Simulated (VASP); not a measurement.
# InAs (P6_3mc) in VASP: notebook

One crystal, InAs, is run at these levels: r2SCAN+D3(BJ), LDA; tasks: single point.

Program: VASP 6.6.1. These are calculated values, not measurements. Logs are shortened: lines on timing, memory, paths and dates and some standing lists are left out, and cuts for length are marked.

## (1) The crystal as given

The structure is hexagonal, space group P6_3mc (No. 186). The conventional cell has a = 4.311 Å, b = 4.311 Å, c = 7.089 Å, α = 90.00°, β = 90.00°, γ = 120.00°. Around In (site symmetry 3m) lie 4 As at 2.64 to 2.65 Å. Around As (site symmetry 3m) lie 4 In at 2.64 to 2.65 Å.

Measurements of this composition are mostly on another form, of space group No. 216.

## (2) Single point, r2SCAN+D3(BJ)

File POSCAR:

```
InAs
1.0
    4.3113997005      0.0000000000      0.0000000000
   -2.1556998503      3.7337816665      0.0000000000
    0.0000000000      0.0000000000      7.0887855800
In As
2 2
Direct
    0.3333333333      0.6666666667      0.0005881400
    0.6666666667      0.3333333333      0.5005881400
    0.3333333333      0.6666666667      0.3749118600
    0.6666666667      0.3333333333      0.8749118600
```

File INCAR.step1:

```
SYSTEM = InAs
PREC = Accurate
ENCUT = 520
ISMEAR = -1
SIGMA = 0.05
LREAL = .False.
LASPH = .True.
NELM = 80
NBANDS = 26
GGA = PE
ALGO = Normal
EDIFF = 1E-4
LWAVE = .True.
LCHARG = .False.
```

File INCAR.step2:

```
SYSTEM = InAs
PREC = Accurate
ENCUT = 520
EDIFF = 1E-6
ISMEAR = -1
SIGMA = 0.05
LREAL = .False.
LASPH = .True.
NELM = 80
ALGO = Normal
ISIF = 2
LWAVE = .False.
LCHARG = .False.
METAGGA = R2SCAN
LMIXTAU = .True.
IVDW = 12
VDW_S6 = 1.0
VDW_S8 = 0.78981345
VDW_A1 = 0.49484001
VDW_A2 = 5.73083694
NBANDS = 26
ISTART = 1
```

File KPOINTS:

```
Automatic mesh
0
Gamma
  7 7 4
  0 0 0
```

Potentials or basis: VASP PAW PBE potentials, release 64 (In_d, As).

The run is started by

```bash
$ cat potpaw_PBE.64/In_d/POTCAR potpaw_PBE.64/As/POTCAR > POTCAR
$ cp INCAR.step1 INCAR
$ mpirun -np 1 vasp_std > vasp.out
$ cp INCAR.step2 INCAR
$ mpirun -np 1 vasp_std > vasp.out
```

OUTCAR:

```text
SYSTEM = InAs
   PREC = Accurate
   ENCUT = 520
   EDIFF = 1E-6
   ISMEAR = -1
   LREAL = .False.
   LASPH = .True.
   NELM = 80
   ISIF = 2
   METAGGA = R2SCAN
   IVDW = 12
   ISTART = 1
 IVDW          = 12

 ion  position               nearest neighbor table
   1  0.333  0.667  0.001-   4 2.64   4 2.64   4 2.64   3 2.65
   2  0.667  0.333  0.501-   3 2.64   3 2.64   3 2.64   4 2.65
   3  0.333  0.667  0.375-   2 2.64   2 2.64   2 2.64   1 2.65
   4  0.667  0.333  0.875-   1 2.64   1 2.64   1 2.64   2 2.65

  LATTYP: Found a hexagonal cell.
 ALAT       =     4.3113997005
 C/A-ratio  =     1.6441958697

  Lattice vectors:

 A1 = (   4.3113997005,   0.0000000000,   0.0000000000)
 A2 = (  -2.1556998503,   3.7337816665,   0.0000000000)
 A3 = (   0.0000000000,   0.0000000000,   7.0887855800)

Analysis of symmetry for initial positions (statically):
=====================================================================
 Subroutine PRICEL returns:
 Original cell was already a primitive cell.

 Routine SETGRP: Setting up the symmetry group for a
 hexagonal supercell.

 Subroutine GETGRP returns: Found 12 space group operations
 (whereof  6 operations were pure point group operations)
 out of a pool of 24 trial point group operations.

The static configuration has the point symmetry C_3v.
 The point group associated with its full space group is C_6v.

Analysis of symmetry for dynamics (positions and initial velocities):
=====================================================================
 Subroutine PRICEL returns:
 Original cell was already a primitive cell.

 Routine SETGRP: Setting up the symmetry group for a
 hexagonal supercell.

 Subroutine GETGRP returns: Found 12 space group operations
 (whereof  6 operations were pure point group operations)
 out of a pool of 24 trial point group operations.

The dynamic configuration has the point symmetry C_3v.
 The point group associated with its full space group is C_6v.

 Subroutine INISYM returns: Found 12 space group operations
 (whereof  6 operations are pure point group operations),
 and found     1 'primitive' translations

----------------------------------------------------------------------------------------

                                     Primitive cell

  volume of cell :     114.1140

  direct lattice vectors                    reciprocal lattice vectors
     4.311399700  0.000000000  0.000000000     0.231943236  0.133912490  0.000000000
    -2.155699850  3.733781667  0.000000000     0.000000000  0.267824980  0.000000000
     0.000000000  0.000000000  7.088785580     0.000000000  0.000000000  0.141067887

  length of vectors
     4.311399700  4.311399701  7.088785580     0.267824980  0.267824980  0.141067887

  position of ions in fractional coordinates (direct lattice)
     0.333333333  0.666666667  0.000588140
     0.666666667  0.333333333  0.500588140
     0.333333333  0.666666667  0.374911860
     0.666666667  0.333333333  0.874911860

  ion indices of the primitive-cell ions
   primitive index   ion index
                 1           1
                 2           2
                 3           3
                 4           4

----------------------------------------------------------------------------------------

 KPOINTS: Automatic mesh

Automatic generation of k-mesh.
 Grid dimensions read from file:
 generate k-points for:    7    7    4

 Generating k-lattice:

  Cartesian coordinates                     Fractional coordinates (reciprocal lattice)
     0.033134748  0.019130356  0.000000000     0.142857143 -0.000000000  0.000000000
     0.000000000  0.038260711  0.000000000     0.000000000  0.142857143  0.000000000
     0.000000000  0.000000000  0.035266972     0.000000000  0.000000000  0.250000000

  Length of vectors
     0.038260711  0.038260711  0.035266972

  Shift w.r.t. Gamma in fractional coordinates (k-lattice)
     0.000000000  0.000000000  0.000000000

 Subroutine IBZKPT returns following result:
 ===========================================

 Found     24 irreducible k-points:

 Following reciprocal coordinates:
            Coordinates               Weight
  0.000000  0.000000  0.000000      1.000000
  0.142857 -0.000000  0.000000      6.000000
  0.285714 -0.000000  0.000000      6.000000
  0.428571  0.000000  0.000000      6.000000
  0.142857  0.142857  0.000000      6.000000
  0.285714  0.142857  0.000000     12.000000
[... 16 lines left out ...]
  0.428571  0.142857  0.500000      6.000000
  0.285714  0.285714  0.500000      6.000000
   k-points           NKPTS =     24   k-points in BZ     NKDIM =     24   number of bands    NBANDS=     26
   number of dos      NEDOS =    301   number of ions     NIONS =      4
   total plane-waves  NPLWV =  55296
   dimension x,y,z NGX =    32 NGY =   32 NGZ =   54
   dimension x,y,z NGXF=    64 NGYF=   64 NGZF=  108
   ions per type =               2   2
   NGX,Y,Z   is equivalent  to a cutoff of  12.34, 12.34, 12.66 a.u.
   NGXF,Y,Z  is equivalent  to a cutoff of  24.68, 24.68, 25.33 a.u.
 SYSTEM =  InAs
   PREC   = accura    normal or accurate (medium, high low for compatibility)
   ISTART =      1    job   : 0-new  1-cont  2-samecut
   ICHARG =      0    charge: 1-file 2-atom 10-const
   ISPIN  =      1    spin polarized calculation?
   LNONCOLLINEAR =      F non collinear calculations
   LSORBIT =      F    spin-orbit coupling
   LASPH  =      T    aspherical Exc in radial PAW
   ENCUT  =  520.0 eV  38.22 Ry    6.18 a.u.   8.02  8.02 13.18*2*pi/ulx,y,z
   NELM   =     80;   NELMIN=  2; NELMDL=  0     # of ELM steps
   EDIFF  = 0.1E-05   stopping-criterion for ELM
   LREAL  =      F    real-space projection
   EDIFFG = 0.1E-04   stopping-criterion for IOM
   NSW    =      0    number of steps for IOM
   IBRION =     -1    ionic relax: 0-MD 1-quasi-New 2-CG
   NFREE  =      0    steps in history (QN), initial steepest desc. (CG)
   ISIF   =      2    stress and relaxation
   ISYM   =      2    0-nonsym 1-usesym 2-fastsym
   POTIM  = 0.5000    time-step for ionic-motion
   TEBEG  =    0.0;   TEEND  =   0.0 temperature during run
   PSTRESS=    0.0 pullay stress
   NELECT =      36.0000    total number of electrons
   NUPDOWN=      -1.0000    fix difference up-down
   EMIN   =  10.00;   EMAX   =-10.00  energy-range for DOS
   EFERMI =   0.00;   METHOD = LEGACY
   ISMEAR =    -1;   SIGMA  =   0.05  broadening in eV -4-tet -1-fermi 0-gaus
   EFERMI_NEDOS =   21; number of points for ismear=-14 and -15
   IALGO  =     38    algorithm
   IMIX   =      4    mixing-type and parameters
     AMIX     =   0.40;   BMIX     =  1.00
     AMIX_MAG =   1.60;   BMIX_MAG =  1.00
  volume/ion in A,a.u.               =      28.53       192.52
  Fermi-wavevector in a.u.,A,eV,Ry     =   1.114455  2.106015 16.898580  1.242011
  Thomas-Fermi vector in A             =   2.251050
   LORBIT       =      0    0 simple, 1 ext, 2 COOP (PROOUT), +10 PAW based schemes
   METAGGA = R2SCAN    functional components
   LHFCALC =     F    Hartree Fock is set to
   AEXX    =    0.0000 exact exchange contribution
   IVDW    =    12    specifies the selected vdW correction
   LEPSILON=     F    determine dielectric tensor
   LRPA    =     F    only Hartree local field effects (RPA)
 non-spin polarized calculation
  energy-cutoff  :      520.00
  volume of cell :      114.11
 maximum number of plane-waves:      3091
   NGX = 17   NGY = 17   NGZ = 27

 number of electron      36.0000008 magnetization

 Free energy of the ion-electron system (eV)
  ---------------------------------------------------
  ext. energy  EPLUGINS =         0.00000000
  ---------------------------------------------------
  free energy    TOTEN  =       -76.08705578 eV

  energy without entropy =      -76.08616912  energy(sigma->0) =      -76.08661245

 E-fermi :   4.1002     XC(G=0):  -9.5047

 val. band max:        4.0102117240   @ k =   0.0000   0.0000   0.0000
 cond. band min:       4.1359408802   @ k =   0.0000   0.0000   0.0000
 fundamental gap:      0.1257291562
 Fermi energy:         4.1001593669

 k-point     1 :       0.0000    0.0000    0.0000
  band No.  band energies     occupation
      1     -10.9559      2.00000
      2     -10.8363      2.00000
      3     -10.8316      2.00000
      4     -10.8316      2.00000
      5     -10.8113      2.00000
      6     -10.8112      2.00000
[... 18 lines left out ...]
     25       9.6923      0.00000
     26      11.6001      0.00000

 k-point     2 :       0.1429   -0.0000    0.0000
  band No.  band energies     occupation
      1     -10.9674      2.00000
      2     -10.8576      2.00000
      3     -10.8290      2.00000
      4     -10.8243      2.00000
      5     -10.8021      2.00000
      6     -10.8017      2.00000
[... 18 lines left out ...]
     25      10.3350      0.00000
     26      10.8664      0.00000

 k-point     3 :       0.2857   -0.0000    0.0000
  band No.  band energies     occupation
      1     -10.9914      2.00000
      2     -10.9120      2.00000
      3     -10.8150      2.00000
      4     -10.8105      2.00000
      5     -10.7827      2.00000
      6     -10.7806      2.00000
[... 18 lines left out ...]
     25      11.0301      0.00000
     26      11.1464      0.00000

 k-point     4 :       0.4286    0.0000    0.0000
  band No.  band energies     occupation
      1     -11.0078      2.00000
      2     -10.9542      2.00000
      3     -10.8051      2.00000
      4     -10.8025      2.00000
      5     -10.7684      2.00000
      6     -10.7641      2.00000
[... 18 lines left out ...]
     25      11.5949      0.00000
     26      12.7790      0.00000
[... 496 lines left out ...]
      1     -10.9706      2.00000
      2     -10.9706      2.00000
      3     -10.7942      2.00000
      4     -10.7942      2.00000
      5     -10.7856      2.00000
      6     -10.7856      2.00000
[... 18 lines left out ...]
     25      10.7867      0.00000
     26      10.7867      0.00000

 k-point    23 :       0.4286    0.1429    0.5000
  band No.  band energies     occupation
      1     -10.9830      2.00000
      2     -10.9830      2.00000
      3     -10.7878      2.00000
      4     -10.7878      2.00000
      5     -10.7832      2.00000
      6     -10.7832      2.00000
[... 18 lines left out ...]
     25      11.9844      0.00000
     26      11.9844      0.00000

 k-point    24 :       0.2857    0.2857    0.5000
  band No.  band energies     occupation
      1     -10.9813      2.00000
      2     -10.9813      2.00000
      3     -10.7880      2.00000
      4     -10.7880      2.00000
      5     -10.7826      2.00000
      6     -10.7826      2.00000
[... 18 lines left out ...]
     25      10.9483      0.00000
     26      10.9483      0.00000

------------------------ aborting loop because EDIFF is reached ----------------------------------------

 Edisp (eV)   -0.59496

 E8    (eV) :    -0.2190

  FORCE on cell =-STRESS in cart. coord.  units (eV):
  Direction    XX          YY          ZZ          XY          YZ          ZX
  --------------------------------------------------------------------------------------
  -------------------------------------------------------------------------------------
  Total      -0.62592    -0.62592    -0.67162     0.00000     0.00000    -0.00000
  in kB      -8.78807    -8.78807    -9.42963     0.00000     0.00000    -0.00000
  external pressure =       -9.00 kB  Pullay stress =        0.00 kB

 VOLUME and BASIS-vectors are now :
 -----------------------------------------------------------------------------
  energy-cutoff  :      520.00
  volume of cell :      114.11
      direct lattice vectors                 reciprocal lattice vectors
     4.311399700  0.000000000  0.000000000     0.231943236  0.133912490  0.000000000
    -2.155699850  3.733781667  0.000000000     0.000000000  0.267824980  0.000000000
     0.000000000  0.000000000  7.088785580     0.000000000  0.000000000  0.141067887

 POSITION                                       TOTAL-FORCE (eV/Angst)
 -----------------------------------------------------------------------------------
     -0.00000      2.48919      0.00417        -0.000000      0.000000      0.002663
      2.15570      1.24459      3.54856         0.000000     -0.000000      0.002663
     -0.00000      2.48919      2.65767         0.000000      0.000000     -0.002663
      2.15570      1.24459      6.20206         0.000000      0.000000     -0.002663
 -----------------------------------------------------------------------------------
    total drift:                               -0.000000      0.000000      0.001797

  FREE ENERGIE OF THE ION-ELECTRON SYSTEM (eV)
  ---------------------------------------------------
  free  energy   TOTEN  =       -76.6820120545 eV

  energy  without entropy=      -76.6811253943  energy(sigma->0) =      -76.68156872
```

It took 3.4 min on 1 thread of Intel Xeon Platinum 8488C (Sapphire Rapids), shared host; peak memory 0.27 GiB.

Results:

- Free energy: -76.6820 eV
- Pressure: -0.9 GPa
- Band gap on the k mesh: 0.13 eV, direct
- Dispersion energy per atom: -0.149 eV

Forces in eV/Å, atoms in the order of the input:
```
In   0.000  0.000  0.003
In   0.000  0.000  0.003
As   0.000  0.000 -0.003
As   0.000  0.000 -0.003
```

Caveat: the PAW data sets were made with another functional, which shifts forces and pressure a little; spin-orbit coupling is left out, which moves the levels of the heavy elements. r2SCAN opens gaps a little over a GGA but as a rule still falls short of measured ones.

## (3) Single point, r2SCAN+D3(BJ)

This run uses another cell than the first one, of 27.96 Å³/atom, 0.980 times its volume.

File POSCAR:

```
InAs
1.0
    4.2824632602      0.0000000000      0.0000000000
   -2.1412316301      3.7087219741      0.0000000000
    0.0000000000      0.0000000000      7.0412084043
In As
2 2
Direct
    0.3333333333      0.6666666667      0.0005881400
    0.6666666667      0.3333333333      0.5005881400
    0.3333333333      0.6666666667      0.3749118600
    0.6666666667      0.3333333333      0.8749118600
```

File INCAR.step1:

```
ALGO = Normal ; EDIFF = 1E-4
ENCUT = 520 ; GGA = PE
ISMEAR = -1 ; LASPH = True
LCHARG = False ; LREAL = False
LWAVE = True ; NBANDS = 26
NELM = 80 ; PREC = Accurate
SIGMA = 0.05
```

File INCAR.step2:

```
ALGO = Normal ; EDIFF = 1E-7
ENCUT = 520 ; ISIF = 2
ISMEAR = -1 ; ISTART = 1
IVDW = 12 ; LASPH = True
LCHARG = False ; LMIXTAU = True
LREAL = False ; LWAVE = False
METAGGA = R2SCAN ; NBANDS = 26
NELM = 80 ; PREC = Accurate
SIGMA = 0.05 ; VDW_A1 = 0.49484001
VDW_A2 = 5.73083694 ; VDW_S6 = 1.0
VDW_S8 = 0.78981345
```

File KPOINTS:

```
k-points
0
Gamma
  7 7 4
```

Potentials or basis: VASP PAW PBE potentials, release 64 (In_d, As).

The run is started by

```bash
$ cat potpaw_PBE.64/In_d/POTCAR potpaw_PBE.64/As/POTCAR > POTCAR
$ cp INCAR.step1 INCAR
$ mpirun -np 1 vasp_std > vasp.out
$ cp INCAR.step2 INCAR
$ mpirun -np 1 vasp_std > vasp.out
```

Run time: 3.7 min. Hardware: 1 thread of Intel Xeon Platinum 8488C (Sapphire Rapids), shared host; peak memory 0.26 GiB.

The run converged. Its results:

```yaml
Free_energy: -76.6861 eV
Pressure: 0.3 GPa
Largest_force: 0.007 eV/Å
Band_gap_on_the_k_mesh: 0.24 eV, direct
Dispersion_energy_per_atom: -0.152 eV
```

Forces in eV/Å, atoms in the order of the input:
```
In   0.000  0.000  0.007
In   0.000  0.000  0.007
As   0.000  0.000 -0.007
As   0.000  0.000 -0.007
```

Levels at points of the mesh, in eV from the valence-band top:
| k point | band 14 | band 15 | band 16 | band 17 | band 18 | band 19 | band 20 | band 21 | band 22 | band 23 |
| --- | --- | --- | --- | --- | --- | --- | --- | --- | --- | --- |
| (0.00, 0.00, 0.00) | -1.06 | -1.06 | -0.13 | 0.00 | 0.00 | 0.24 | 1.07 | 4.10 | 4.10 | 4.41 |
| (0.00, 0.00, 0.50) | -3.77 | -0.59 | -0.59 | -0.59 | -0.59 | 1.64 | 1.64 | 4.76 | 4.76 | 4.76 |

Caveat: the PAW data sets were made with another functional, which shifts forces and pressure a little; spin-orbit coupling is left out, which moves the levels of the heavy elements.

[end of part 1 of 2]
